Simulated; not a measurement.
# CaF2 (Fm-3m), stationary points along a deformation path

All numbers below come from DFT PBEsol, scalar-relativistic, plane waves, PAW. The runs took a 420 eV cutoff, a Γ-centred 8×8×8 mesh and Gaussian smearing (0.05 eV). No spin polarisation. Energies are free energies at this smearing, counted from the undisturbed cell; pressure is positive in compression.

Zero of the scan (as given, not relaxed at this level; it stands at -1.9 GPa):

```yaml
crystal:
  lattice:
    - [0.00000, 2.73125, 2.73125]
    - [2.73125, 0.00000, 2.73125]
    - [2.73125, 2.73125, 0.00000]
  atoms:
    - { symbol: Ca, position: [0.00000, 0.00000, 0.00000] }
    - { symbol: F, position: [0.25000, 0.25000, 0.25000] }
    - { symbol: F, position: [0.75000, 0.75000, 0.75000] }
```

At fixed volume and fractional coordinates, lengths along (0.000, 0.000, 1.000) are scaled against those across it; ρ is that ratio over its starting value. V = 13.583 Å³/atom. Δσ is the stress along the axis less the mean stress across it (compression positive).

```
    ρ  ΔE (meV/atom)  Δσ (GPa) space group
0.707          452.4     52.99       I4/mmm
0.780          216.3     33.07       I4/mmm
0.850           88.9     19.89       I4/mmm
1.000            0.0      0.00        Fm-3m
1.200          115.8    -23.45       I4/mmm
1.300          250.3    -36.34       I4/mmm
1.414          459.9    -52.31       I4/mmm
```

Q: How does the stress give the slope of the energy, and where is the energy stationary?

A: Along the path d ln(length) is 2/3 d ln ρ on the axis and −1/3 d ln ρ across it, so dE/d ln ρ = −(2/3) V Δσ: the energy falls with ρ where Δσ is positive. Δσ vanishes or changes sign at ρ = 1.000 (Fm-3m), a minimum at 0.0 meV/atom. Pairs of stationary points between two samples would go unseen, and could change a minimum read from distant neighbours into a maximum. At ρ = 1.000 the cell is cubic, where symmetry alone makes the stress isotropic and the slope zero.

Timing: 7 of the runs behind this (PBEsol single point; inputs of 3 atoms) took 1 to 2 s of wall time each (median 1.7 s), on one thread (processor not recorded). Launch command: `dft run input.yaml --threads 1 --pin off --max-ram 1228MiB --backend cpu --events-out ev --progress --plain --runs-dir out`. The program was a development build.
